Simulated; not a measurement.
Input and command of a calculation (plane waves; scalar-relativistic PAW potentials unless the input names others):

```yaml
crystal:
  lattice:
    - [0.0, -4.7419666484, 4.7419666484]
    - [4.7419666484, -4.7419666484, 0.0]
    - [4.7419666484, 0.0, 4.7419666484]
  atoms:
    - { symbol: Na, position: [0.0, 0.0, 0.0] }
    - { symbol: K, position: [0.25, 0.25, 0.25] }
    - { symbol: K, position: [0.5, 0.5, 0.5] }
    - { symbol: Na, position: [0.75, 0.75, 0.75] }
basis:
  ecutwfc: 420
kpoints:
  mp_grid: { grid: [1, 1, 1] }
hamiltonian:
  xc: pbe
scf:
  occupations: { method: gaussian, width: 0.1 }
  max_iter: 80
output:
  forces: true
  eigenvalues: true
  stress: true
```

```bash
dft run input.yaml --threads 1 --pin off --max-ram 2560MiB --backend cpu --events-out ev --progress --plain --runs-dir out
```

Abridged log:
```
Pseudopotentials: kind: paw
Pseudopotential: Na, paw, valence charge 9, recommended cutoff 420 eV (normal)
Pseudopotential: K, paw, valence charge 9, recommended cutoff 420 eV (normal)
Functional definition: PBE
Crystal: 4 atoms, lattice volume = 213.258 Å³
Basis set: ecut = 420 eV, 4279 PW (Γ), exchange–correlation on 90×90×90 points (8 copies of the dense FFT grid, shifted against one another)
Bands: 22, of which v1, the nominal top of the filled ones, is band 18 counted from 1 (17 counted from 0)
Symmetry: 48 space group operations
Space group: Fd-3m (ITA 227), of the structure as read, at distance tolerance 6.0e-5 Å
k-points: 1
Initial density: superposition of atomic densities (neutral atoms: chi_scale 0, normalization atom), corrected by the library's trained network
Initial wavefunctions: pseudopotential atomic-orbital guess
Functional: x = pbe(κ = 0.804, μ = 0.21951497), c = pbe(β = 0.06672455)
SCF iter   1: F=—  HF=-6045.960531 eV  |F-HF|=—  |Δ(HF+E_count)|=         —  Δρ=3.34e-3  dr2=4.79e-2  ethr=1.77e-3  ⟨swp⟩=6.0  Hψ=210  notcnv=0
automatic band count: the SCF goes on with 26 bands, as 22 were too few: the levels above may hold too much charge
SCF iter   2: F=—  HF=-6045.969893 eV  |F-HF|=—  |Δ(HF+E_count)|=   9.36e-3  Δρ=2.20e-3  dr2=1.80e-2  ethr=1.33e-4  ⟨swp⟩=1.0  Hψ=34  notcnv=0
SCF iter   3: F=—  HF=-6045.986008 eV  |F-HF|=—  |Δ(HF+E_count)|=   1.61e-2  Δρ=4.77e-4  dr2=6.06e-4  ethr=5.00e-5  ⟨swp⟩=2.0  Hψ=36  notcnv=0
SCF iter   4: F=—  HF=-6045.986396 eV  |F-HF|=—  |Δ(HF+E_count)|=   3.88e-4  Δρ=2.95e-4  dr2=9.74e-5  ethr=1.68e-6  ⟨swp⟩=2.0  Hψ=46  notcnv=0
SCF iter   5: F=—  HF=-6045.986376 eV  |F-HF|=—  |Δ(HF+E_count)|=   2.00e-5  Δρ=4.88e-5  dr2=4.36e-6  ethr=2.71e-7  ⟨swp⟩=2.0  Hψ=46  notcnv=0
SCF iter   6: F=—  HF=-6045.986380 eV  |F-HF|=—  |Δ(HF+E_count)|=   3.62e-6  Δρ=1.30e-5  dr2=3.83e-7  ethr=1.21e-8  ⟨swp⟩=2.0  Hψ=47  notcnv=0
SCF iter   7: F=-6045.986380 eV  HF=-6045.986380 eV  |F-HF|=1.52e-8  |Δ(HF+E_count)|=   5.53e-8  Δρ=2.58e-6  dr2=2.91e-8  ethr=2.78e-10  ⟨swp⟩=5.0  Hψ=90  notcnv=0
SCF 1 converged in 7 iterations: F = -6045.986380 eV  dr2 = 2.91e-8
SCF converged after 7 iterations
Free energy (F): -6045.986380 eV
Harris-Foulkes:  -6045.986380 eV  (|F-HF|=1.52e-8)
Internal energy: -6045.831539 eV  (E = F + TS)
E sigma→0 (E₀):  -6045.908960 eV
Entropy (-TS):   -0.154841 eV (-38.710 meV/atom)
Fermi energy:    3.630029 eV
--- Forces (eV/Å), atoms counted from 1 ---
  atom   1  Na     0.00000000     0.00000000     0.00000000
  atom   2  K      0.00000000     0.00000000     0.00000000
  atom   3  K      0.00000000     0.00000000     0.00000000
  atom   4  Na     0.00000000     0.00000000     0.00000000
--- Stress (GPa, compression-positive) ---
       -0.008505       0.000000       0.000000
        0.000000      -0.008505       0.000000
        0.000000       0.000000      -0.008505
  P = ⅓ Tr σ = -0.0085 GPa (-0.085 kbar)
```

Task: Find the fault.

Result: The fault is one k-point for a small cell (kpoints.mp_grid.grid: [8, 8, 8] → [1, 1, 1], the first being the value of the sound run). Setting it back cures it. The run converged all the same, with an energy at zero smearing 599 meV/atom above the reference's, pressure -0.01 GPa, largest force 0.000 eV/Å, no gap on the mesh, so convergence alone doesn't show that an input is right. A reference run on usual settings, whose relaxation ended at this geometry, converged, and the end of its own relaxation has pressure -0.03 GPa, largest force 0.000 eV/Å, no gap on the mesh.

The run took 1 s on 1 thread of Arm Neoverse V1, with other jobs on the host, peak memory 0.31 GiB.